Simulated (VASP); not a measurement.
# MgSe (F-43m) in VASP: further runs

One crystal, MgSe, is run at these levels: PBE; tasks: single point.

Everything below comes from runs of VASP 6.6.1. Logs are shortened: lines on timing, memory, paths and dates and some standing lists are left out, and cuts for length are marked.

**1. The structure**

Symmetry: F-43m, No. 216, cubic system. Conventional cell: a = 5.938 Å, b = 5.938 Å, c = 5.938 Å, α = 90.00°, β = 90.00°, γ = 90.00°. Se (site symmetry -43m) has 4 Mg at 2.57 Å as nearest neighbours. Around Mg (site symmetry -43m) lie 4 Se at 2.57 Å.

The cell comes from a database or a generator and needn't be the stable form of this composition.

**2. Single point, PBE**

The input, INCAR:

```
SYSTEM = MgSe
  PREC = Accurate
  ENCUT = 520
  EDIFF = 1E-6
  ISMEAR = 0
  SIGMA = 0.05
  LREAL = .False.
  LASPH = .True.
  NELM = 100
  ALGO = Normal
  ISIF = 2
  LWAVE = .False.
  LCHARG = .False.
  GGA = PE
  ADDGRID = .False.
```

The input, KPOINTS:

```
Automatic mesh
0
Gamma
  5 5 5
  0 0 0
```

The input, POSCAR:

```
MgSe
1.0
    0.0000000000      2.9689276942      2.9689276942
    2.9689276942      0.0000000000      2.9689276942
    2.9689276942      2.9689276942      0.0000000000
Se Mg
1 1
Direct
    0.7640400000      0.7256430000      0.7581020000
    0.0099630000     -0.0140250000     -0.0074410000
```

Potentials or basis: VASP PAW PBE potentials, release 64 (Se, Mg).

The run is started by

```sh
$ cat potpaw_PBE.64/Se/POTCAR potpaw_PBE.64/Mg/POTCAR > POTCAR
$ mpirun -np 1 vasp_std > vasp.out
```

OUTCAR:

```text
SYSTEM = MgSe
   PREC = Accurate
   ENCUT = 520
   EDIFF = 1E-6
   ISMEAR = 0
   LREAL = .False.
   LASPH = .True.
   NELM = 100
   ISIF = 2
   GGA = PE

 Found     63 irreducible k-points:

 Following reciprocal coordinates:
            Coordinates               Weight
  0.000000  0.000000  0.000000      1.000000
  0.200000  0.000000  0.000000      2.000000
  0.000000  0.200000  0.000000      2.000000
  0.000000  0.000000  0.200000      2.000000
  0.200000  0.200000  0.200000      2.000000
  0.400000  0.000000  0.000000      2.000000
   k-points           NKPTS =     63   k-points in BZ     NKDIM =     63   number of bands    NBANDS=      8
   number of dos      NEDOS =    301   number of ions     NIONS =      2
   total plane-waves  NPLWV =  32768
   dimension x,y,z NGX =    32 NGY =   32 NGZ =   32
   dimension x,y,z NGXF=    64 NGYF=   64 NGZF=   64
   ions per type =               1   1
   NGX,Y,Z   is equivalent  to a cutoff of  12.67, 12.67, 12.67 a.u.
   NGXF,Y,Z  is equivalent  to a cutoff of  25.34, 25.34, 25.34 a.u.
 SYSTEM =  MgSe
   PREC   = accura    normal or accurate (medium, high low for compatibility)
   ISTART =      0    job   : 0-new  1-cont  2-samecut
   ICHARG =      2    charge: 1-file 2-atom 10-const
   ISPIN  =      1    spin polarized calculation?
   LNONCOLLINEAR =      F non collinear calculations
   LSORBIT =      F    spin-orbit coupling
   LASPH  =      T    aspherical Exc in radial PAW
   ENCUT  =  520.0 eV  38.22 Ry    6.18 a.u.   7.81  7.81  7.81*2*pi/ulx,y,z
   NELM   =    100;   NELMIN=  2; NELMDL= -5     # of ELM steps
   EDIFF  = 0.1E-05   stopping-criterion for ELM
   LREAL  =      F    real-space projection
   EDIFFG = 0.1E-04   stopping-criterion for IOM
   NSW    =      0    number of steps for IOM
   IBRION =     -1    ionic relax: 0-MD 1-quasi-New 2-CG
   NFREE  =      0    steps in history (QN), initial steepest desc. (CG)
   ISIF   =      2    stress and relaxation
   ISYM   =      2    0-nonsym 1-usesym 2-fastsym
   POTIM  = 0.5000    time-step for ionic-motion
   TEBEG  =    0.0;   TEEND  =   0.0 temperature during run
   PSTRESS=    0.0 pullay stress
   NELECT =       8.0000    total number of electrons
   NUPDOWN=      -1.0000    fix difference up-down
   EMIN   =  10.00;   EMAX   =-10.00  energy-range for DOS
   EFERMI =   0.00;   METHOD = LEGACY
   ISMEAR =     0;   SIGMA  =   0.05  broadening in eV -4-tet -1-fermi 0-gaus
   EFERMI_NEDOS =   21; number of points for ismear=-14 and -15
   IALGO  =     38    algorithm
   IMIX   =      4    mixing-type and parameters
     AMIX     =   0.40;   BMIX     =  1.00
     AMIX_MAG =   1.60;   BMIX_MAG =  1.00
  volume/ion in A,a.u.               =      26.17       176.60
  Fermi-wavevector in a.u.,A,eV,Ry     =   0.875310  1.654096 10.424342  0.766168
  Thomas-Fermi vector in A             =   1.994963
   LORBIT       =      0    0 simple, 1 ext, 2 COOP (PROOUT), +10 PAW based schemes
   GGA     = PE    functional components
   LHFCALC =     F    Hartree Fock is set to
   AEXX    =    0.0000 exact exchange contribution
   IVDW    =     0    specifies the selected vdW correction
   LEPSILON=     F    determine dielectric tensor
   LRPA    =     F    only Hartree local field effects (RPA)
 non-spin polarized calculation
 Gauss-broadening in eV      SIGMA  =   0.05
  energy-cutoff  :      520.00
  volume of cell :       52.34
 maximum number of plane-waves:      1422
   NGX = 15   NGY = 15   NGZ = 15

 number of electron       8.0000000 magnetization

 Free energy of the ion-electron system (eV)
  ---------------------------------------------------
  ext. energy  EPLUGINS =         0.00000000
  ---------------------------------------------------
  free energy    TOTEN  =        -7.49958883 eV

  energy without entropy =       -7.49958883  energy(sigma->0) =       -7.49958883

 E-fermi :   1.0439     XC(G=0):  -8.1978

 val. band max:        0.7827605788   @ k =   0.0000   0.0000   0.0000
 cond. band min:       3.3565863096   @ k =   0.0000   0.0000   0.0000
 fundamental gap:      2.5738257308
 Fermi energy:         1.0438650199

 k-point     1 :       0.0000    0.0000    0.0000
  band No.  band energies     occupation
      1     -10.9164      2.00000
      2       0.6237      2.00000
      3       0.6902      2.00000
      4       0.7828      2.00000
      5       3.3566      0.00000
      6       7.8087      0.00000
      7       7.8247      0.00000
      8       7.8421      0.00000

 k-point     2 :       0.2000    0.0000    0.0000
  band No.  band energies     occupation
      1     -10.7393      2.00000
      2      -0.7964      2.00000
      3       0.4866      2.00000
      4       0.6165      2.00000
      5       4.6659      0.00000
      6       7.6747      0.00000
      7       8.0611      0.00000
      8       8.1590      0.00000

 k-point     3 :       0.0000    0.2000    0.0000
  band No.  band energies     occupation
      1     -10.7376      2.00000
      2      -0.8544      2.00000
      3       0.5326      2.00000
      4       0.6370      2.00000
      5       4.6665      0.00000
      6       7.6776      0.00000
      7       8.0905      0.00000
      8       8.1789      0.00000

 k-point     4 :       0.0000    0.0000    0.2000
  band No.  band energies     occupation
      1     -10.7406      2.00000
      2      -0.7494      2.00000
      3       0.4884      2.00000
      4       0.5608      2.00000
      5       4.6653      0.00000
      6       7.6830      0.00000
      7       8.0560      0.00000
      8       8.1147      0.00000

 k-point     5 :       0.2000    0.2000    0.2000
  band No.  band energies     occupation
      1     -10.7377      2.00000
      2      -0.8503      2.00000
      3       0.5280      2.00000
      4       0.6370      2.00000
      5       4.6665      0.00000
      6       7.6769      0.00000
      7       8.0866      0.00000
      8       8.1798      0.00000

 k-point     6 :       0.4000    0.0000    0.0000
  band No.  band energies     occupation
      1     -10.4161      2.00000
      2      -2.2874      2.00000
      3       0.2906      2.00000
      4       0.4190      2.00000
      5       4.9630      0.00000
      6       7.6568      0.00000
      7       7.7994      0.00000
      8       8.7457      0.00000

 [... further k-points ...]

------------------------ aborting loop because EDIFF is reached ----------------------------------------

  FORCE on cell =-STRESS in cart. coord.  units (eV):
  Direction    XX          YY          ZZ          XY          YZ          ZX
  --------------------------------------------------------------------------------------
  -------------------------------------------------------------------------------------
  Total        0.4760509      0.4481562      0.4751275     -0.0981514      0.0770838      0.3426910
  in kB       14.5725352     13.7186425     14.5442701     -3.0045415      2.3596360     10.4902149
  external PRESSURE =      14.2784826 kB  Pullay stress =       0.0000000 kB

 VOLUME and BASIS-vectors are now :
 -----------------------------------------------------------------------------
  energy-cutoff  :      520.00
  volume of cell :       52.34
      direct lattice vectors                 reciprocal lattice vectors
     0.000000000  2.968927694  2.968927694    -0.168410972  0.168410972  0.168410972
     2.968927694  0.000000000  2.968927694     0.168410972 -0.168410972  0.168410972
     2.968927694  2.968927694  0.000000000     0.168410972  0.168410972 -0.168410972

 POSITION                                       TOTAL-FORCE (eV/Angst)
 -----------------------------------------------------------------------------------
      4.40513      4.51913      4.42276        -0.061613     -0.292838      0.080610
      5.87412      2.97642      2.95687         0.061613      0.292838     -0.080610
 -----------------------------------------------------------------------------------
    total drift:                               -0.000009     -0.000034     -0.000005

  FREE ENERGIE OF THE ION-ELECTRON SYSTEM (eV)
  ---------------------------------------------------
  free  energy   TOTEN  =        -7.4995888335 eV

  energy  without entropy=       -7.4995888335  energy(sigma->0) =       -7.49958883
```

It took 8.7 s on 1 thread of Intel Xeon 6975P-C (Granite Rapids), shared host; peak memory 0.18 GiB.

These settings aren't checked as converged: the numbers below hold their error.

Results:

```
Free energy            : -7.4996 eV
Pressure               : 1.4 GPa
Largest force          : 0.310 eV/Å
Band gap on the k mesh : 2.57 eV, direct
```

**3. Single point, PBE**

INCAR, as its differences from that of step 2:

```diff
@@ -2,3 +2,3 @@
   PREC = Accurate
-  ENCUT = 520
+  ENCUT = 280
   EDIFF = 1E-6
```

The input, KPOINTS:

```
Automatic mesh
0
Gamma
  7 7 7
  0 0 0
```

The input, POSCAR:

```
MgSe
1.0
    0.0000000000      2.9689276942      2.9689276942
    2.9689276942      0.0000000000      2.9689276942
    2.9689276942      2.9689276942      0.0000000000
Se Mg
1 1
Direct
    0.7500000000      0.7500000000      0.7500000000
    0.0000000000      0.0000000000      0.0000000000
```

Potentials or basis: VASP PAW PBE potentials, release 64 (Se, Mg).

The run is started by

```sh
$ cat potpaw_PBE.64/Se/POTCAR potpaw_PBE.64/Mg/POTCAR > POTCAR
$ mpirun -np 1 vasp_std > vasp.out
```

Wall time 2.7 s (1 thread of Intel Xeon 6975P-C (Granite Rapids), shared host); peak memory 0.13 GiB.

The run converged, but some of its settings lie outside the range that counts as converged, so its numbers aren't taken as properties of the crystal.

Results:

| Quantity | Value |
| --- | --- |
| Free energy | -7.5125 eV |
| Pressure | 1.3 GPa |
| Band gap on the k mesh | 2.66 eV, direct |
